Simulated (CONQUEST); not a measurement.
# Nb2N (P-3m1) in CONQUEST: equation of state

Aim: energy against volume of Nb2N in PBE, for its equilibrium volume and stiffness.

All numbers are computed with CONQUEST 1.3; they aren't measurements. Logs are shortened: lines on timing, memory, paths and dates and some standing lists are left out, and cuts for length are marked.

**1. The crystal as given**

Symmetry: P-3m1, No. 164, trigonal system. The conventional cell has a = 3.157 Å, b = 3.157 Å, c = 4.857 Å, α = 90.00°, β = 90.00°, γ = 120.00°. Nb (site symmetry 3m) is surrounded by 3 N at 2.18 Å. N (site symmetry -3m) has 6 Nb at 2.18 Å as nearest neighbours.

The cell comes from a database or a generator and needn't be the stable form of this composition.

**2. Equation of state, PBE, 13.14 Å³/atom (volume scaled by 0.94)**

File Conquest_input:

```
IO.Title Nb2N
IO.Coordinates coords.dat
IO.FractionalAtomicCoords T
IO.Iprint 2
IO.Iprint_init 1
General.NumberOfSpecies 2
General.PseudopotentialType hamann
AtomMove.TypeOfRun static
AtomMove.FullStress T
Grid.PointsAlongX 36
Grid.PointsAlongY 60
Grid.PointsAlongZ 60
DM.SolutionMethod diagon
Diag.MPMesh T
Diag.GammaCentred T
Diag.MPMeshX 8
Diag.MPMeshY 6
Diag.MPMeshZ 5
Diag.kT 0.00183747
minE.SCTolerance 1e-6
SC.MaxIters 100
IO.AtomChargeOutput T
%block ChemicalSpeciesLabel
1 92.910 Nb
2 14.010 N
%endblock
```

File coords.dat:

```
    5.8448564422     0.0000000000     0.0000000000
    0.0000000000     8.9904646290     0.0000000000
    0.0000000000     0.0000000000    10.1235883211
6
  0.0000000000   0.7475800000   0.6666666670 1 T T T
  0.5000000000   0.7475800000   0.1666666670 1 T T T
  0.0000000000   0.2524200000   0.3333333330 1 T T T
  0.5000000000   0.2524200000   0.8333333330 1 T T T
  0.0000000000   0.5000000000   0.0000000000 2 T T T
  0.5000000000   0.5000000000   0.5000000000 2 T T T
```

Potentials or basis: PseudoDojo NC PBE, DZP, grid of 36 × 60 × 60 points.

On the command line:

```
$ OMP_NUM_THREADS=1 Conquest
```

Log:

```text
Simulation cell dimensions:     5.8449 a0 x     8.9905 a0 x    10.1236 a0

      Atomic coordinates (a0)
         Atom         X         Y         Z  Species
            1    0.0000    6.7211    6.7491        1
            2    2.9224    6.7211    1.6873        1
            3    0.0000    2.2694    3.3745        1
            4    2.9224    2.2694    8.4363        1
            5    0.0000    4.4952    0.0000        2
            6    2.9224    4.4952    5.0618        2

         Monkhorst-Pack mesh:   8 x   6 x   5 gamma-centred
        This calculation includes non-local pseudopotentials,
         with a maximum core radius of      8.30698119

    Job title: Nb2N
    Job to be run: static calculation

[... 5 lines left out ...]
      Using Fermi-Dirac smearing

    Integration grid size:     36 x   60 x   60

    Integration grid spacing:  0.162 a0 x 0.150 a0 x 0.169 a0

    Number of species:  2
    --------------------------------------------------------
    |   #  mass (au)  Charge (e)  SF Rad (a0)  NSF  Label  |
    --------------------------------------------------------
    |   1     92.910      13.000        8.605   19  Nb     |
    |   2     14.010       5.000        5.737   13  N      |
    --------------------------------------------------------
          SCF tolerance:                 0.00000100
          SCF iterations:               100

    The functional used will be GGA PBE96

           radial cut-off to be used is taken to be max PAO cut-off radius for this species:    8.306981

           greatest ang. mom. for making density from PAOs:  2

           radial cut-off to be used is taken to be max PAO cut-off radius for this species:    5.483972

           greatest ang. mom. for making density from PAOs:  2
    Minimum blocs/proc is     2025. Maximum blocs/proc is     2025
    set_atom_dens: In set_atomic_density, electrons :      62.000000000000
 matrix_size & matrix_size_padH =          102         102

    Screened ion int: energy:    -197.372503250471 Ha

    new_SC_potl: Starting.  Tolerance:  0.10000E-05

    PulayMixSC: Starting Pulay mixing, A_up =  0.500 A_dn =  0.500
    PulayMixSC: Spin non-polarised calculation.
          Harris-Foulkes Energy            :      -270.249315480177415 Ha
          GroundState Energy (E-(1/2)TS)   :      -270.249736636575960 Ha
          Free Energy (E-TS)               :      -270.250157792974505 Ha
          DFT Total Energy                 :      -269.465328894876734 Ha
          Total number of electrons        :        61.999999999999474
    PulayMixSC: Pulay iteration     1 residual:              0.62915E-02
          Harris-Foulkes Energy            :      -270.153013885837538 Ha
          GroundState Energy (E-(1/2)TS)   :      -270.153327699577005 Ha
          Free Energy (E-TS)               :      -270.153641513316416 Ha
          DFT Total Energy                 :      -269.448803773088514 Ha
          Total number of electrons        :        62.000030619853348
    PulayMixSC: Pulay iteration     2 residual:              0.56623E-02
          Harris-Foulkes Energy            :      -269.999302879112406 Ha
          GroundState Energy (E-(1/2)TS)   :      -269.999600626583174 Ha
          Free Energy (E-TS)               :      -269.999898374053885 Ha
          DFT Total Energy                 :      -269.974023700027487 Ha
          Total number of electrons        :        62.000035893809162
    PulayMixSC: Pulay iteration     3 residual:              0.98733E-03
          Harris-Foulkes Energy            :      -269.994491968309205 Ha
          GroundState Energy (E-(1/2)TS)   :      -269.994819195327409 Ha
          Free Energy (E-TS)               :      -269.995146422345556 Ha
          DFT Total Energy                 :      -269.983043755741392 Ha
          Total number of electrons        :        62.000048018915642
    PulayMixSC: Pulay iteration     4 residual:              0.73623E-03
          Harris-Foulkes Energy            :      -269.991779338502511 Ha
          GroundState Energy (E-(1/2)TS)   :      -269.992099768734704 Ha
          Free Energy (E-TS)               :      -269.992420198966840 Ha
          DFT Total Energy                 :      -269.991721508160254 Ha
          Total number of electrons        :        62.000055484511449
    PulayMixSC: Pulay iteration     5 residual:              0.69313E-04
          Harris-Foulkes Energy            :      -269.991760559300815 Ha
          GroundState Energy (E-(1/2)TS)   :      -269.992078643427135 Ha
          Free Energy (E-TS)               :      -269.992396727553455 Ha
          DFT Total Energy                 :      -269.991735936462305 Ha
          Total number of electrons        :        62.000056588547707
    PulayMixSC: Pulay iteration     6 residual:              0.29568E-04
          Harris-Foulkes Energy            :      -269.991753600684490 Ha
          GroundState Energy (E-(1/2)TS)   :      -269.992072175190287 Ha
          Free Energy (E-TS)               :      -269.992390749696085 Ha
          DFT Total Energy                 :      -269.991753514284255 Ha
          Total number of electrons        :        62.000056087756498
    PulayMixSC: Pulay iteration     7 residual:              0.20358E-05
          Harris-Foulkes Energy            :      -269.991753787856510 Ha
          GroundState Energy (E-(1/2)TS)   :      -269.992072365525758 Ha
          Free Energy (E-TS)               :      -269.992390943194948 Ha
          DFT Total Energy                 :      -269.991753787001528 Ha
          Total number of electrons        :        62.000055758510491
    PulayMixSC: Pulay iteration     8 residual:              0.51625E-06
    PulayMixSC: Reached SCF tolerance of  0.51625E-06 after      8 iterations
      | Number of electrons      =        62.000056
      |* band energy as 2Tr[K.H] =       -63.281004785384162 Ha
      |  screened ion-ion energy =      -197.372503250471226 Ha
      |  Ha correction           =         2.671132767181036 Ha
      |  XC correction           =       -12.009380087044306 Ha
      | GS Energy as E-(1/2)TS   =      -269.992072365525758 Ha
      | Free Energy as E-TS      =      -269.992390943194948 Ha
      |* Harris-Foulkes energy   =      -269.991753787856510 Ha
      |* DFT total energy        =      -269.991753787001528 Ha
      |  estimated accuracy      =        -0.000000000854982 Ha

    force: Forces on atoms (Ha/a0)
    force:  Atom   X              Y              Z
    force:     1   0.0000000000   0.0136223969  -0.0006165878
    force:     2  -0.0000000000   0.0136223969  -0.0006165878
    force:     3  -0.0000000000  -0.0136223969   0.0006165878
    force:     4   0.0000000000  -0.0136223969   0.0006165878
    force:     5   0.0000000000  -0.0000000000   0.0000000000
    force:     6   0.0000000000  -0.0000000000  -0.0000000000

    force: Maximum force :        0.01362240(Ha/a0) on atom         1 in y direction
    force: Force Residual:        0.01113403 Ha/a0
    force: Total stress:        -17.06186929     0.00000000     0.00000000 GPa
                             0.00000000   -16.85070314     0.15953275
                             0.00000000     0.15953276   -16.67411834
    force: Average pressure:     16.86223026 GPa

    force: Finished force
    get_E_and_F: Change in energy during last step of electronic optimisation: -0.18717E-06

    BIBLIOGRAPHY: Please consider citing the following references in the conquest.bib file

    CONQUEST:         Bowler2002pt, Miyazaki2004, Nakata2020
    Basis:            Bowler2019
    DM:               Bowler:2006xr
    Pseudopotentials: Hamann2013, Bowler2019
    XC functional:    Perdew1996
```

Run time: 6.9 min. Hardware: 1 thread of Intel Xeon Platinum 8259CL at 2.50GHz (Skylake/Cascade Lake), shared host; peak memory 2 GiB.

Results:

- Free energy: -7346.8672 eV
- Pressure: 16.9 GPa
- Largest force: 0.701 eV/Å
- Band gap on the k mesh: none (metal or under the smearing width)
- Mulliken charges: Nb +0.55; N -1.11 e

Caveat: Mulliken charges move with the basis; the basis of atomic orbitals isn't converged, which shifts pressures, moduli and gaps.

**3. Equation of state, PBE, 13.42 Å³/atom (volume scaled by 0.96)**

Conquest_input is that of step 2.

coords.dat, as its differences from that of step 2:

```diff
@@ -1,4 +1,4 @@
-    5.8448564422     0.0000000000     0.0000000000
-    0.0000000000     8.9904646290     0.0000000000
-    0.0000000000     0.0000000000    10.1235883211
+    5.8860187592     0.0000000000     0.0000000000
+    0.0000000000     9.0537798463     0.0000000000
+    0.0000000000     0.0000000000    10.1948835455
 6
```

Potentials or basis: PseudoDojo NC PBE, DZP, grid of 36 × 60 × 60 points.

On the command line:

```
$ OMP_NUM_THREADS=1 Conquest
```

Run time: 6.7 min. Hardware: 1 thread of Intel Xeon Platinum 8259CL at 2.50GHz (Skylake/Cascade Lake), shared host; peak memory 1.9 GiB.

Results (log left out):

| Item | Value |
| --- | --- |
| Free energy | -7347.0088 eV |
| Pressure | 10.3 GPa |
| Largest force | 0.489 eV/Å |
| Band gap on the k mesh | none (metal or under the smearing width) |
| Mulliken charges | Nb +0.55; N -1.10 e |

Caveat: Mulliken charges move with the basis; the basis of atomic orbitals isn't converged, which shifts pressures, moduli and gaps.

**4. Equation of state, PBE, 13.70 Å³/atom (volume scaled by 0.98)**

Conquest_input is that of step 3.

coords.dat, as its differences from that of step 3:

```diff
@@ -1,4 +1,4 @@
-    5.8860187592     0.0000000000     0.0000000000
-    0.0000000000     9.0537798463     0.0000000000
-    0.0000000000     0.0000000000    10.1948835455
+    5.9266132747     0.0000000000     0.0000000000
+    0.0000000000     9.1162216804     0.0000000000
+    0.0000000000     0.0000000000    10.2651953092
 6
```

On the command line:

```
$ OMP_NUM_THREADS=1 Conquest
```

Run time: 6.8 min. Hardware: 1 thread of Intel Xeon Platinum 8259CL at 2.50GHz (Skylake/Cascade Lake), shared host; peak memory 1.9 GiB.

Results (log left out):

* Free energy: -7347.0849 eV
* Pressure: 4.3 GPa
* Largest force: 0.287 eV/Å
* Band gap on the k mesh: none (metal or under the smearing width)
* Mulliken charges: Nb +0.55; N -1.10 e

Caveat: Mulliken charges move with the basis; the basis of atomic orbitals isn't converged, which shifts pressures, moduli and gaps.

**5. Equation of state, PBE, 13.98 Å³/atom**

Conquest_input is that of step 4.

coords.dat, as its differences from that of step 4:

```diff
@@ -1,4 +1,4 @@
-    5.9266132747     0.0000000000     0.0000000000
-    0.0000000000     9.1162216804     0.0000000000
-    0.0000000000     0.0000000000    10.2651953092
+    5.9666591738     0.0000000000     0.0000000000
+    0.0000000000     9.1778196414     0.0000000000
+    0.0000000000     0.0000000000    10.3345568409
 6
```

On the command line:

```
$ OMP_NUM_THREADS=1 Conquest
```

It took 5.8 min on 1 thread of Intel Xeon Platinum 8259CL at 2.50GHz (Skylake/Cascade Lake), shared host; peak memory 1.9 GiB.

It converged, with:

| Property | Result |
| --- | --- |
| Free energy | -7347.1031 eV |
| Pressure | -0.6 GPa |
| Largest force | 0.128 eV/Å |
| Band gap on the k mesh | none (metal or under the smearing width) |
| Mulliken charges | Nb +0.55; N -1.09 e |

Caveat: Mulliken charges move with the basis; the basis of atomic orbitals isn't converged, which shifts pressures, moduli and gaps.

**6. Equation of state, PBE, 14.26 Å³/atom (volume scaled by 1.02)**

Conquest_input is that of step 5.

coords.dat, as its differences from that of step 5:

```diff
@@ -1,4 +1,4 @@
-    5.9666591738     0.0000000000     0.0000000000
-    0.0000000000     9.1778196414     0.0000000000
-    0.0000000000     0.0000000000    10.3345568409
+    6.0061746245     0.0000000000     0.0000000000
+    0.0000000000     9.2386016753     0.0000000000
+    0.0000000000     0.0000000000    10.4029996093
 6
```

Potentials or basis: PseudoDojo NC PBE, DZP, grid of 36 × 60 × 60 points.

On the command line:

```
$ OMP_NUM_THREADS=1 Conquest
```

Run time: 6 min. Hardware: 1 thread of Intel Xeon Platinum 8259CL at 2.50GHz (Skylake/Cascade Lake), shared host; peak memory 1.8 GiB.

The run converged. Its results:

```yaml
Free_energy: -7347.0699 eV
Pressure: -5.5 GPa
Largest_force: 0.049 eV/Å
Band_gap_on_the_k_mesh: none (metal or under the smearing width)
Mulliken_charges: Nb +0.54; N -1.09 e
```

Caveat: Mulliken charges move with the basis; the basis of atomic orbitals isn't converged, which shifts pressures, moduli and gaps.

**7. Equation of state, PBE, 14.54 Å³/atom (volume scaled by 1.04)**

Conquest_input is that of step 6.

coords.dat, as its differences from that of step 6:

```diff
@@ -1,4 +1,4 @@
-    6.0061746245     0.0000000000     0.0000000000
-    0.0000000000     9.2386016753     0.0000000000
-    0.0000000000     0.0000000000    10.4029996093
+    6.0451768513     0.0000000000     0.0000000000
+    0.0000000000     9.2985942762     0.0000000000
+    0.0000000000     0.0000000000    10.4705534478
 6
```

Potentials or basis: PseudoDojo NC PBE, DZP, grid of 36 × 60 × 60 points.

On the command line:

```
$ OMP_NUM_THREADS=1 Conquest
```

Log:

```text
Simulation cell dimensions:     6.0452 a0 x     9.2986 a0 x    10.4706 a0

      Atomic coordinates (a0)
         Atom         X         Y         Z  Species
            1    0.0000    6.9514    6.9804        1
            2    3.0226    6.9514    1.7451        1
            3    0.0000    2.3472    3.4902        1
            4    3.0226    2.3472    8.7255        1
            5    0.0000    4.6493    0.0000        2
            6    3.0226    4.6493    5.2353        2

         Monkhorst-Pack mesh:   8 x   6 x   5 gamma-centred
        This calculation includes non-local pseudopotentials,
         with a maximum core radius of      8.30698119

    Job title: Nb2N
    Job to be run: static calculation

[... 5 lines left out ...]
      Using Fermi-Dirac smearing

    Integration grid size:     36 x   60 x   60

    Integration grid spacing:  0.168 a0 x 0.155 a0 x 0.175 a0

    Number of species:  2
    --------------------------------------------------------
    |   #  mass (au)  Charge (e)  SF Rad (a0)  NSF  Label  |
    --------------------------------------------------------
    |   1     92.910      13.000        8.551   19  Nb     |
    |   2     14.010       5.000        5.759   13  N      |
    --------------------------------------------------------
          SCF tolerance:                 0.00000100
          SCF iterations:               100

    The functional used will be GGA PBE96

[... 53 lines left out ...]
          Harris-Foulkes Energy            :      -269.996108871625722 Ha
          GroundState Energy (E-(1/2)TS)   :      -269.996480283169660 Ha
          Free Energy (E-TS)               :      -269.996851694713655 Ha
          DFT Total Energy                 :      -269.996108636616100 Ha
          Total number of electrons        :        62.000077349879852
    PulayMixSC: Pulay iteration     7 residual:              0.30650E-05
          Harris-Foulkes Energy            :      -269.996108232052165 Ha
          GroundState Energy (E-(1/2)TS)   :      -269.996479652938149 Ha
          Free Energy (E-TS)               :      -269.996851073824132 Ha
          DFT Total Energy                 :      -269.996108230748064 Ha
          Total number of electrons        :        62.000078195090666
    PulayMixSC: Pulay iteration     8 residual:              0.62626E-06
    PulayMixSC: Reached SCF tolerance of  0.62626E-06 after      8 iterations
      | Number of electrons      =        62.000078
      |* band energy as 2Tr[K.H] =       -62.420672041499778 Ha
      |  screened ion-ion energy =      -198.507052013375755 Ha
      |  Ha correction           =         3.048338111959755 Ha
      |  XC correction           =       -12.116733963159309 Ha
      | GS Energy as E-(1/2)TS   =      -269.996479652938149 Ha
      | Free Energy as E-TS      =      -269.996851073824132 Ha
      |* Harris-Foulkes energy   =      -269.996108232052165 Ha
      |* DFT total energy        =      -269.996108230748064 Ha
      |  estimated accuracy      =        -0.000000001304102 Ha

    force: Forces on atoms (Ha/a0)
    force:  Atom   X              Y              Z
    force:     1  -0.0000000000  -0.0036142732  -0.0005044635
    force:     2  -0.0000000000  -0.0036142732  -0.0005044634
    force:     3   0.0000000000   0.0036142733   0.0005044635
    force:     4  -0.0000000000   0.0036142732   0.0005044635
    force:     5  -0.0000000000  -0.0000000000   0.0000000000
    force:     6  -0.0000000000   0.0000000000  -0.0000000000

    force: Maximum force :        0.00361427(Ha/a0) on atom         3 in y direction
    force: Force Residual:        0.00297965 Ha/a0
    force: Total stress:          9.77864492     0.00000000     0.00000000 GPa
                             0.00000000     9.73341779     0.12858128
                             0.00000000     0.12858129    10.03715186
    force: Average pressure:     -9.84973819 GPa

    force: Finished force
    get_E_and_F: Change in energy during last step of electronic optimisation:  0.63957E-06

    BIBLIOGRAPHY: Please consider citing the following references in the conquest.bib file

    CONQUEST:         Bowler2002pt, Miyazaki2004, Nakata2020
    Basis:            Bowler2019
    DM:               Bowler:2006xr
    Pseudopotentials: Hamann2013, Bowler2019
    XC functional:    Perdew1996
```

Run time: 5.6 min. Hardware: 1 thread of Intel Xeon Platinum 8259CL at 2.50GHz (Skylake/Cascade Lake), shared host; peak memory 1.8 GiB.

What came out:

```yaml
Free_energy: -7346.9886 eV
Pressure: -9.8 GPa
Largest_force: 0.188 eV/Å
Band_gap_on_the_k_mesh: none (metal or under the smearing width)
Mulliken_charges: Nb +0.54; N -1.08 e
```

Caveat: Mulliken charges move with the basis; the basis of atomic orbitals isn't converged, which shifts pressures, moduli and gaps.

**8. Equation of state, PBE, 14.82 Å³/atom (volume scaled by 1.06)**

Conquest_input is that of step 7.

coords.dat, as its differences from that of step 7:

```diff
@@ -1,4 +1,4 @@
-    6.0451768513     0.0000000000     0.0000000000
-    0.0000000000     9.2985942762     0.0000000000
-    0.0000000000     0.0000000000    10.4705534478
+    6.0836822005     0.0000000000     0.0000000000
+    0.0000000000     9.3578225883     0.0000000000
+    0.0000000000     0.0000000000    10.5372466690
 6
```

On the command line:

```
$ OMP_NUM_THREADS=1 Conquest
```

It took 5.9 min on 1 thread of Intel Xeon Platinum 8259CL at 2.50GHz (Skylake/Cascade Lake), shared host; peak memory 1.8 GiB.

The run converged. Its results:

* Free energy: -7346.8661 eV
* Pressure: -13.7 GPa
* Largest force: 0.325 eV/Å
* Band gap on the k mesh: none (metal or under the smearing width)
* Mulliken charges: Nb +0.54; N -1.08 e

Caveat: Mulliken charges move with the basis; the basis of atomic orbitals isn't converged, which shifts pressures, moduli and gaps.

**9. Equation of state, PBE**

Potentials or basis: PseudoDojo NC PBE, DZP, grid of 36 × 60 × 60 points.

This step only gathers the single runs of the series.

Results:

```
Equilibrium volume                        : 13.93 Å³/atom
Bulk modulus at fixed shape and positions : 253 GPa
Pressure derivative of the bulk modulus   : 4.4
```

Energy against volume, from the lowest point:
```csv
volume (Å³/atom),energy (meV/atom)
13.138,39.30
13.418,15.71
13.697,3.03
13.977,0.00
14.257,5.53
14.536,19.08
14.816,39.49
```

Caveat: the DZP basis gives volumes some 2 % larger than converged bases do, and moduli off by several per cent; the cell was scaled at fixed shape and fractional positions, which overstates the stiffness of a crystal with free parameters, most of all of layers and chains; the basis of atomic orbitals isn't converged, which shifts pressures, moduli and gaps.
